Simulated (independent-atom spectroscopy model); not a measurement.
**ZnGeN₂: ion backscattering**

Material: ZnGeN₂, density 6.043 g/cm³ (from a cell in the Crystallography Open Database). Simulated ion backscattering from a thin film (Rutherford cross sections with L'Ecuyer screening, mean atomic weights, no energy loss or resonances); ideal resolution, and atoms about as light as the ion give no peak.

Input settings:

```yaml
task: "rbs"
elements: ["Zn", "Ge", "N"]
counts: [1, 1, 2]
density: 6.043   # g/cm^3
ion: "Li"
ion_energy: 3.0   # MeV
scattering_angle: 165   # deg
```

Conditions: 3 MeV ⁷Li ions, scattering angle 165°.

```csv
energy (keV),assignment,relative intensity,kinematic factor,cross section (b/sr)
343,N,5.6,0.1144,0.0375
1964,Zn,87.6,0.6547,1.17
2049,Ge,100.0,0.6832,1.34
```
